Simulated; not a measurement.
# ZrOs (Pm-3m): further runs

The runs below take ZrOs through relaxation of cell and atoms, with PBEsol, PBEsol+D3(BJ), PBEsol+D3(BJ)-ATM, PBEsol+D4.

Everything below comes from runs of the program. Logs are shortened: lines on timing, memory, paths and dates and some standing lists are left out, and cuts for length are marked.

## Step 1: The crystal as given

The structure is cubic, space group Pm-3m (No. 221). Conventional cell: a = 3.263 Å, b = 3.263 Å, c = 3.263 Å, α = 90.00°, β = 90.00°, γ = 90.00°. Os (site symmetry m-3m) has 8 Zr at 2.83 Å as nearest neighbours. Zr (site symmetry m-3m) has 8 Os at 2.83 Å as nearest neighbours.

## Step 2: Relaxation of cell and atoms, PBEsol

The input, input.yaml:

```yaml
crystal:
  lattice:
    - [3.263, 0.0, 0.0]
    - [0.0, 3.263, 0.0]
    - [0.0, 0.0, 3.263]
  atoms:
    - { symbol: Os, position: [0.0, 0.0, 0.0] }
    - { symbol: Zr, position: [0.5, 0.5, 0.5] }
hamiltonian:
  xc: pbesol
  pseudopotentials: { kind: paw }
kpoints:
  mp_grid: { grid: [8, 8, 8] }
scf:
  occupations: { method: fermi_dirac, width: 0.05 }
output:
  forces: true
  stress: true
  eigenvalues: true
relax:
  f_tol: 0.01
  max_steps: 40
  cell: { stress_tol: 0.05 }
```

Potentials or basis: built-in PAW.

Launch:

```console
$ dft run input.yaml --threads 2 --pin off --max-ram 5632MiB --backend cpu --events-out ev --progress --plain --runs-dir out
```

Output:

```text
Warning: RAYON_NUM_THREADS=2 ignored (pool sized by the plan → 2); use --threads N
Engine: dft, aarch64-unknown-linux-gnu
Pseudopotentials: kind: paw
Pseudopotential: Os, paw, valence charge 16, recommended cutoff 420 eV (normal), Os.paw
Pseudopotential: Zr, paw, valence charge 12, recommended cutoff 420 eV (normal), Zr.paw
Functional definition: PBEsol
  exchange = pbesol_x
  correlation = pbesol_c
Crystal: 2 atoms, lattice volume = 34.742 Å³
Basis set: ecut = 420 eV, 691 PW (Γ), exchange–correlation on 48×48×48 points (8 copies of the dense FFT grid, shifted against one another)
Bands: 18, of which v1, the nominal top of the filled ones, is band 14 counted from 1 (13 counted from 0)
Symmetry: 48 space group operations
Space group: Pm-3m (ITA 221), of the structure as read, at distance tolerance 3.3e-5 Å
k-points: 35 of 512
Non-local potential: Os, projectors of the file, l = 0: 3, l = 1: 2, l = 2: 2, l = 3: 1
Non-local potential: Zr, projectors of the file, l = 0: 3, l = 1: 2, l = 2: 2, l = 3: 2
PAW form: soft (Blöchl's): semilocal exchange-correlation on the pseudo side does not see the compensation charge
PAW frozen core: Os, regenerated for the run's functional, and the local potential with it (the file was generated under x = pbe(κ = 0.804, μ = 0.2195149727645171), c = pbe(β = 0.06672455060314922))
PAW frozen core: Zr, regenerated for the run's functional, and the local potential with it (the file was generated under x = pbe(κ = 0.804, μ = 0.2195149727645171), c = pbe(β = 0.06672455060314922))
PAW one-centre angular grid: Os, 590 points (default); XC on 64 Gauss nodes
PAW one-centre angular grid: Zr, 590 points (default); XC on 64 Gauss nodes
Initial density: superposition of atomic densities (neutral atoms: chi_scale 0, normalization atom), corrected by the library's trained network
Initial wavefunctions: pseudopotential atomic-orbital guess
Functional: x = pbesol(κ = 0.804, μ = 0.12345679012345678), c = pbesol(β = 0.046)
SCF iter   1: F=—  HF=-15380.731282 eV  |F-HF|=—  |Δ(HF+E_count)|=         —  Δρ=2.67e-3  dr2=1.63e-3  ethr=1.77e-3  ⟨swp⟩=4.0  Hψ=2555  notcnv=0
preconditioner: auto → none  [metal: Δε(μ)=0.100 eV  Ē_g=5.224 eV  σ=0.050 eV  W_gap=0.39  n_scr=6 (ndim 8)  ℏωp=21.8 eV  f_vac=0.000  D(μ)=0.72/eV (n_scr^D=6)  sad-step TF]
SCF iter   2: F=—  HF=-15380.731909 eV  |F-HF|=—  |Δ(HF+E_count)|=   6.27e-4  Δρ=1.63e-3  dr2=7.74e-4  ethr=5.84e-6  ⟨swp⟩=2.1  Hψ=1110  notcnv=0
SCF iter   3: F=—  HF=-15380.731886 eV  |F-HF|=—  |Δ(HF+E_count)|=   2.35e-5  Δρ=1.77e-4  dr2=4.97e-6  ethr=2.76e-6  ⟨swp⟩=2.0  Hψ=694  notcnv=0
SCF iter   4: F=—  HF=-15380.731878 eV  |F-HF|=—  |Δ(HF+E_count)|=   8.19e-6  Δρ=4.33e-5  dr2=2.43e-7  ethr=1.78e-8  ⟨swp⟩=2.0  Hψ=1084  notcnv=0
iter 5 did not close the SCF: its close was put off for the readings that it lacked (scf_convergence_deferred on its scf_iter line)
SCF iter   5: F=-15380.731877 eV  HF=-15380.731877 eV  |F-HF|=1.20e-8  |Δ(HF+E_count)|=   3.39e-8  Δρ=1.49e-5  dr2=3.17e-8  ethr=8.69e-10  ⟨swp⟩=2.3  Hψ=913  notcnv=0
SCF iter   6: F=-15380.731877 eV  HF=-15380.731877 eV  |F-HF|=1.06e-9  |Δ(HF+E_count)|=   1.66e-9  Δρ=3.17e-6  dr2=1.97e-9  ethr=1.13e-10  ⟨swp⟩=2.1  Hψ=1908  notcnv=0
SCF 1 converged in 6 iterations: F = -15380.731877 eV  dr2 = 1.97e-9
relax step   1: F+E_penalty+E_count = -15380.73187747 eV  Δ(F+E_penalty+E_count) = +0.000e0 eV  max|allowed force component| = 1.893e-29 eV/Å  Δτ_max = 0.0000 Å  P = -3.478 GPa  Ω = 34.742 Å³  (6 SCF iters, dr2 threshold 1.00e-7 eV, accepted)
Crystal: 2 atoms, lattice volume = 32.550 Å³
Basis set: ecut = 420 eV, 619 PW (Γ), exchange–correlation on 48×48×48 points (8 copies of the dense FFT grid, shifted against one another)
Initial density: handed on by an earlier stage of this run
Initial wavefunctions: those handed on with the density
iter 1 solved again at ethr=1.21e-4 eV; its pass at ethr=3.10e-3 eV (dr2=3.38e-2 eV) is discarded
SCF iter   1: F=—  HF=-15380.686522 eV  |F-HF|=—  |Δ(HF+E_count)|=         —  Δρ=7.32e-3  dr2=3.39e-2  ethr=1.21e-4  ⟨swp⟩=1.0  Hψ=3585  notcnv=0
preconditioner: auto → none  [insulator: Δε(μ)=0.128 eV  Ē_g=13.373 eV  σ=0.050 eV  W_gap=0.51  n_scr=6 (ndim 8)  ℏωp=27.6 eV  f_vac=0.000  D(μ)=0.79/eV (n_scr^D=6)  ε∞_Penn≈5.3]
SCF iter   2: F=—  HF=-15380.681802 eV  |F-HF|=—  |Δ(HF+E_count)|=   4.72e-3  Δρ=2.62e-3  dr2=3.98e-3  ethr=1.21e-4  ⟨swp⟩=1.7  Hψ=656  notcnv=0
SCF iter   3: F=—  HF=-15380.681153 eV  |F-HF|=—  |Δ(HF+E_count)|=   6.48e-4  Δρ=3.79e-4  dr2=3.75e-5  ethr=1.42e-5  ⟨swp⟩=2.0  Hψ=699  notcnv=0
SCF iter   4: F=—  HF=-15380.681154 eV  |F-HF|=—  |Δ(HF+E_count)|=   6.36e-7  Δρ=5.52e-5  dr2=4.36e-7  ethr=1.34e-7  ⟨swp⟩=2.0  Hψ=744  notcnv=0
iter 5 did not close the SCF: its close was put off for the readings that it lacked (scf_convergence_deferred on its scf_iter line)
SCF iter   5: F=-15380.681154 eV  HF=-15380.681154 eV  |F-HF|=7.21e-9  |Δ(HF+E_count)|=   1.25e-7  Δρ=8.75e-6  dr2=1.54e-8  ethr=1.56e-9  ⟨swp⟩=2.3  Hψ=1027  notcnv=0
SCF iter   6: F=-15380.681154 eV  HF=-15380.681154 eV  |F-HF|=1.18e-10  |Δ(HF+E_count)|=  1.33e-10  Δρ=8.48e-7  dr2=1.94e-10  ethr=5.51e-11  ⟨swp⟩=2.0  Hψ=1932  notcnv=0
SCF 2 converged in 6 iterations: F = -15380.681154 eV  dr2 = 1.94e-10
relax step   2: F+E_penalty+E_count = -15380.68115417 eV  Δ(F+E_penalty+E_count) = +5.072e-2 eV  max|allowed force component| = 8.415e-30 eV/Å  Δτ_max = 0.0000 Å  P = +11.770 GPa  Ω = 32.550 Å³  energy of the carried Pulay correction = +6.733e-4 eV  (6 SCF iters, dr2 threshold 2.00e-7 eV, rejected (line search))
Crystal: 2 atoms, lattice volume = 34.216 Å³
iter 1 solved again at ethr=8.28e-5 eV; its pass at ethr=3.10e-3 eV (dr2=2.32e-2 eV) is discarded
SCF iter   1: F=—  HF=-15380.741726 eV  |F-HF|=—  |Δ(HF+E_count)|=         —  Δρ=5.80e-3  dr2=2.32e-2  ethr=8.28e-5  ⟨swp⟩=1.0  Hψ=3525  notcnv=0
preconditioner: auto → none  [metal: Δε(μ)=0.153 eV  Ē_g=5.337 eV  σ=0.050 eV  W_gap=0.49  n_scr=6 (ndim 8)  ℏωp=22.0 eV  f_vac=0.000  D(μ)=0.82/eV (n_scr^D=6)]
SCF iter   2: F=—  HF=-15380.738572 eV  |F-HF|=—  |Δ(HF+E_count)|=   3.15e-3  Δρ=2.04e-3  dr2=2.64e-3  ethr=8.28e-5  ⟨swp⟩=1.7  Hψ=658  notcnv=0
SCF iter   3: F=—  HF=-15380.738165 eV  |F-HF|=—  |Δ(HF+E_count)|=   4.07e-4  Δρ=2.88e-4  dr2=1.90e-5  ethr=9.43e-6  ⟨swp⟩=2.0  Hψ=713  notcnv=0
SCF iter   4: F=—  HF=-15380.738177 eV  |F-HF|=—  |Δ(HF+E_count)|=   1.14e-5  Δρ=4.93e-5  dr2=3.70e-7  ethr=6.79e-8  ⟨swp⟩=2.1  Hψ=756  notcnv=0
SCF iter   5: F=—  HF=-15380.738168 eV  |F-HF|=—  |Δ(HF+E_count)|=   8.20e-6  Δρ=6.60e-6  dr2=6.76e-9  ethr=1.32e-9  ⟨swp⟩=2.4  Hψ=1031  notcnv=0
SCF iter   6: F=—  HF=-15380.738168 eV  |F-HF|=—  |Δ(HF+E_count)|=  6.60e-10  Δρ=6.51e-7  dr2=6.59e-11  ethr=2.42e-11  ⟨swp⟩=2.2  Hψ=1005  notcnv=0
SCF iter   7: F=-15380.738168 eV  HF=-15380.738168 eV  |F-HF|=0.00e0  |Δ(HF+E_count)|=  9.09e-12  Δρ=6.79e-8  dr2=8.40e-13  ethr=1.00e-12  ⟨swp⟩=5.0  Hψ=2425  notcnv=0
SCF 3 converged in 7 iterations: F = -15380.738168 eV  dr2 = 8.40e-13
relax step   3: F+E_penalty+E_count = -15380.73816844 eV  Δ(F+E_penalty+E_count) = -6.291e-3 eV  max|allowed force component| = 1.216e-30 eV/Å  Δτ_max = 0.0000 Å  P = -0.225 GPa  Ω = 34.216 Å³  energy of the carried Pulay correction = +1.575e-4 eV  (7 SCF iters, accepted)
Crystal: 2 atoms, lattice volume = 34.180 Å³
iter 1 solved again at ethr=3.38e-8 eV; its pass at ethr=3.10e-3 eV (dr2=9.45e-6 eV) is discarded
SCF iter   1: F=—  HF=-15380.738204 eV  |F-HF|=—  |Δ(HF+E_count)|=         —  Δρ=1.24e-4  dr2=1.05e-5  ethr=3.38e-8  ⟨swp⟩=2.6  Hψ=3349  notcnv=0
preconditioner: auto → none  [insulator: Δε(μ)=0.153 eV  Ē_g=5.315 eV  σ=0.050 eV  W_gap=0.51  n_scr=6 (ndim 8)  ℏωp=22.0 eV  f_vac=0.000  D(μ)=0.84/eV (n_scr^D=6)  ε∞_Penn≈18.1]
SCF iter   2: F=—  HF=-15380.738204 eV  |F-HF|=—  |Δ(HF+E_count)|=   2.64e-7  Δρ=4.32e-5  dr2=1.17e-6  ethr=3.38e-8  ⟨swp⟩=1.8  Hψ=662  notcnv=0
iter 3 did not close the SCF: its close was put off for the readings that it lacked (scf_convergence_deferred on its scf_iter line)
SCF iter   3: F=-15380.738204 eV  HF=-15380.738204 eV  |F-HF|=6.37e-9  |Δ(HF+E_count)|=   1.83e-7  Δρ=6.37e-6  dr2=1.10e-8  ethr=4.19e-9  ⟨swp⟩=2.0  Hψ=707  notcnv=0
iter 4 did not close the SCF: its close was put off for the readings that it lacked (scf_convergence_deferred on its scf_iter line)
SCF iter   4: F=-15380.738204 eV  HF=-15380.738204 eV  |F-HF|=1.09e-11  |Δ(HF+E_count)|=  6.91e-10  Δρ=1.07e-6  dr2=1.83e-10  ethr=3.92e-11  ⟨swp⟩=2.1  Hψ=824  notcnv=0
iter 5 did not close the SCF: its close was put off for the readings that it lacked (scf_convergence_deferred on its scf_iter line)
SCF iter   5: F=-15380.738204 eV  HF=-15380.738204 eV  |F-HF|=7.28e-12  |Δ(HF+E_count)|=  4.00e-11  Δρ=1.59e-7  dr2=5.96e-12  ethr=1.00e-12  ⟨swp⟩=2.3  Hψ=977  notcnv=0
SCF iter   6: F=-15380.738204 eV  HF=-15380.738204 eV  |F-HF|=3.64e-12  |Δ(HF+E_count)|=    0.00e0  Δρ=1.62e-8  dr2=5.40e-14  ethr=1.00e-12  ⟨swp⟩=1.0  Hψ=1400  notcnv=0
SCF 4 converged in 6 iterations: F = -15380.738204 eV  dr2 = 5.40e-14
relax step   4: F+E_penalty+E_count = -15380.73820398 eV  Δ(F+E_penalty+E_count) = -3.555e-5 eV  max|allowed force component| = 7.494e-30 eV/Å  Δτ_max = 0.0000 Å  P = +0.004 GPa  Ω = 34.180 Å³  energy of the carried Pulay correction = +1.684e-4 eV  (6 SCF iters, dr2 threshold 1.27e-7 eV, accepted)
Initial wavefunctions: pseudopotential atomic-orbital guess (no wavefunctions were taken with the density)
iter 1 solved again at ethr=1.94e-9 eV; its pass at ethr=3.10e-3 eV (dr2=5.42e-7 eV) is discarded
SCF iter   1: F=—  HF=-15380.738027 eV  |F-HF|=—  |Δ(HF+E_count)|=         —  Δρ=3.21e-5  dr2=4.95e-8  ethr=1.94e-9  ⟨swp⟩=3.8  Hψ=4648  notcnv=0
preconditioner: auto → none  [insulator: Δε(μ)=0.153 eV  Ē_g=5.316 eV  σ=0.050 eV  W_gap=0.51  n_scr=6 (ndim 8)  ℏωp=22.0 eV  f_vac=0.000  D(μ)=0.84/eV (n_scr^D=6)  ε∞_Penn≈18.1]
SCF iter   2: F=—  HF=-15380.738028 eV  |F-HF|=—  |Δ(HF+E_count)|=   1.15e-6  Δρ=1.53e-5  dr2=9.99e-9  ethr=1.77e-10  ⟨swp⟩=2.4  Hψ=854  notcnv=0
SCF iter   3: F=—  HF=-15380.738028 eV  |F-HF|=—  |Δ(HF+E_count)|=   3.22e-9  Δρ=1.14e-6  dr2=2.26e-10  ethr=3.57e-11  ⟨swp⟩=3.0  Hψ=1084  notcnv=0
iter 4 did not close the SCF: its close was put off for the readings that it lacked (scf_convergence_deferred on its scf_iter line)
SCF iter   4: F=-15380.738028 eV  HF=-15380.738028 eV  |F-HF|=1.09e-11  |Δ(HF+E_count)|=  2.73e-11  Δρ=2.99e-7  dr2=1.24e-11  ethr=1.00e-12  ⟨swp⟩=2.9  Hψ=1126  notcnv=0
iter 5 did not close the SCF: its close was put off for the readings that it lacked (scf_convergence_deferred on its scf_iter line)
SCF iter   5: F=-15380.738028 eV  HF=-15380.738028 eV  |F-HF|=1.09e-11  |Δ(HF+E_count)|=  5.46e-12  Δρ=1.46e-8  dr2=5.91e-14  ethr=1.00e-12  ⟨swp⟩=1.0  Hψ=630  notcnv=0
iter 6 did not close the SCF: its close was put off for the readings that it lacked (scf_convergence_deferred on its scf_iter line)
SCF iter   6: F=-15380.738028 eV  HF=-15380.738028 eV  |F-HF|=3.64e-12  |Δ(HF+E_count)|=  1.09e-11  Δρ=3.05e-9  dr2=3.02e-15  ethr=1.00e-12  ⟨swp⟩=1.0  Hψ=630  notcnv=0
iter 7 did not close the SCF: its close was put off for the readings that it lacked (scf_convergence_deferred on its scf_iter line)
SCF iter   7: F=-15380.738028 eV  HF=-15380.738028 eV  |F-HF|=3.64e-12  |Δ(HF+E_count)|=    0.00e0  Δρ=5.73e-10  dr2=1.16e-16  ethr=1.00e-12  ⟨swp⟩=1.0  Hψ=630  notcnv=0
SCF iter   8: F=-15380.738028 eV  HF=-15380.738028 eV  |F-HF|=7.28e-12  |Δ(HF+E_count)|=  1.82e-12  Δρ=6.32e-11  dr2=6.16e-19  ethr=1.00e-12  ⟨swp⟩=2.0  Hψ=1520  notcnv=0
SCF 5 converged in 8 iterations: F = -15380.738028 eV  dr2 = 6.16e-19
relax step   5: F+E_penalty+E_count = -15380.73802822 eV  Δ(F+E_penalty+E_count) = +1.758e-4 eV  max|allowed force component| = 3.353e-30 eV/Å  Δτ_max = 0.0000 Å  P = +0.007 GPa  Ω = 34.180 Å³  stress off target by 6.65e-3 GPa  SCF on the basis re-selected at this cell (its energy is not comparable with the rows above)  (8 SCF iters)
basis re-selected at this cell: Δ(F+E_penalty+E_count) = +1.758e-4 eV, ΔP = +0.002 GPa vs the last step (what re-selecting the basis moved, of the pressure what is left beyond the Pulay correction that the steps carried, after the strain that the cell walked since its last selection, with what the two solves' SCF thresholds leave and, on support functions, any second-order correction that the steps lacked; it is no measure of the basis error at this ecutwfc). This SCF's stress stands 6.65e-3 GPa from its target on what of the cell is left free (relax.cell.stress_tol is 5.00e-2 GPa) and its largest allowed force component is 3.35e-30 eV/Å (relax.f_tol is 1.00e-2 eV/Å): within both
SCF converged after 8 iterations
Free energy (F): -15380.738028 eV
Harris-Foulkes:  -15380.738028 eV  (|F-HF|=7.28e-12)
Internal energy: -15380.731747 eV  (E = F + TS)
E sigma→0 (E₀):  -15380.734888 eV
Entropy (-TS):   -0.006281 eV (-3.141 meV/atom)
Fermi energy:    20.185403 eV
--- Per-component energies (eV) ---
  E_band       = -176.276185
  E_kinetic    = 899.627940
  E_local      = -1521.003933  (includes V_loc(G=0)·N_el)
  E_nonlocal   = 81.897257
  E_hartree    = 566.443183
  E_xc         = -427.180415
  E_vxc        = -476.038010  (∫ρ·V_xc dr)
  E_paw        = -11779.916202  (= ΣΔE_a)
  E_vpaw       = -293.645758  (= ΣTr[D̂ρ^β])
  E_aug_tail   = -0.000047  (compensation charges beyond the density's cutoff)
  E_ewald      = -3201.013184
  E_core_change = 0.413653  (= ΣΔE_core)
  E_smearing   = -0.006281  (= −TS)
  E_closure    = -0.000000  (closes the sum)
  Σ components = -15380.738028   (vs F -15380.738028, Δ=0.00e0)
--- Forces (eV/Å), atoms counted from 1 ---
  atom   1  Os    -0.00000000     0.00000000     0.00000000
  atom   2  Zr     0.00000000    -0.00000000     0.00000000
  max |Σ_I F_I| component: 5.92e-30 eV/Å
--- Stress (GPa, compression-positive) ---
        0.006651       0.000000       0.000000
        0.000000       0.006651      -0.000000
        0.000000      -0.000000       0.006651
  P = ⅓ Tr σ = 0.0067 GPa (0.067 kbar)
--- Band table (eV; the first three rows and the last of 35) ---
  k-point 0: bands = ["-65.8590", "-28.4630", "-25.2573", "-25.2573", "-25.2573", "-6.3507", "-6.3507", "-6.3507", "12.0294", "14.7638", "14.7638", "18.4659", "18.4659", "18.4659", "22.2683", "22.2683", "25.4272", "25.4272"]
  k-point 1: bands = ["-65.8586", "-28.4607", "-25.2641", "-25.2559", "-25.2559", "-6.4374", "-6.3487", "-6.3487", "12.3775", "14.9247", "15.0409", "18.4269", "18.4269", "18.5727", "21.8192", "22.4157", "24.2291", "24.2291"]
  k-point 2: bands = ["-65.8578", "-28.4551", "-25.2803", "-25.2525", "-25.2525", "-6.6413", "-6.3439", "-6.3439", "13.3339", "15.3868", "15.7278", "18.3648", "18.3648", "18.8606", "20.7391", "22.5631", "22.6365", "22.6365"]
  k-point 34: bands = ["-65.8516", "-28.3321", "-25.3259", "-25.3259", "-25.3259", "-6.7837", "-6.7837", "-6.7837", "17.1713", "17.1713", "17.1713", "17.9096", "17.9096", "17.9096", "20.6906", "20.6906", "24.0648", "25.4915"]
--- Relaxed structure (4 steps of the walk, 3 accepted, 1 SCFs on fresh bases) ---
  F+E_penalty+E_count = -15380.73802822 eV   max|allowed force component| = 3.353e-30 eV/Å   (the final SCF, on the basis selected at the relaxed cell)
  cell:  # Å, volume = 34.1805 Å³
    - [3.2453329465144822, 6.419766481290786e-34, -6.419766481290787e-35]
    - [6.419766481290786e-34, 3.2453329465144822, 0.0]
    - [1.925929944387236e-34, 0.0, 3.2453329465144827]
  atoms:
    - { symbol: Os, position: [-3.37605486641618e-47, -2.0969284884572546e-48, -1.1183618605105356e-48] }
    - { symbol: Zr, position: [0.5, 0.5, 0.5] }
```

Run time: 3.5 s. Hardware: 2 threads of Arm Neoverse V2, shared host; peak memory 0.32 GiB.

Results:

| Item | Value |
| --- | --- |
| Free energy | -15380.7380 eV |
| Relaxed volume | 17.09 Å³/atom |
| Relaxed cell | a = 3.245 Å, b = 3.245 Å, c = 3.245 Å, α = 90.00°, β = 90.00°, γ = 90.00° |
| Space group after relaxing (to 0.05 Å) | Pm-3m (No. 221) |
| Energy gained by relaxing | 3.1 meV/atom |
| Ionic steps | 4 |
| Pressure after relaxing | 0.0 GPa |
| Band gap on the k mesh | none (metal or under the smearing width) |

Step by step:
```csv
step,energy change (eV),largest force (eV/Å),volume (Å³)
1,0.0000,0.0000,34.74
2,-0.0063,0.0000,34.22
3,-0.0063,0.0000,34.18
4,-0.0062,0.0000,34.18
```

Final structure:
```cif
data_structure
_symmetry_space_group_name_H-M 'P 1'
_symmetry_Int_Tables_number 1
_cell_length_a 3.2453
_cell_length_b 3.2453
_cell_length_c 3.2453
_cell_angle_alpha 90.000
_cell_angle_beta 90.000
_cell_angle_gamma 90.000
_cell_volume 34.18
loop_
_atom_site_label
_atom_site_type_symbol
_atom_site_fract_x
_atom_site_fract_y
_atom_site_fract_z
_atom_site_occupancy
Os1 Os 0.00000 0.00000 0.00000 1
Zr1 Zr 0.50000 0.50000 0.50000 1
```

Levels at points of the mesh, in eV from the Fermi level:
```csv
k point,band 10,band 11,band 12,band 13,band 14,band 15,band 16,band 17,band 18
"(0.00, 0.00, 0.00)",-5.42,-5.42,-1.72,-1.72,-1.72,2.08,2.08,5.24,5.24
"(0.00, 0.00, -0.50)",-3.71,-3.64,-1.80,-1.80,-1.28,-0.80,0.89,0.89,0.96
"(0.00, -0.50, -0.50)",-5.16,-3.49,-3.49,0.41,0.50,1.17,1.17,2.78,5.12
"(-0.50, -0.50, -0.50)",-3.01,-3.01,-2.28,-2.28,-2.28,0.51,0.51,3.88,5.31
```

Caveat: the plane-wave basis is chosen anew once the cell has moved, so the energies of steps on either side of that aren't comparable; the PAW data sets come from PBE, with cores solved anew for the run's functional, which leaves a small shift of forces and pressure. Spin-orbit coupling is left out, which matters for the levels of Os.

(Part 1 of 2 ends here.)
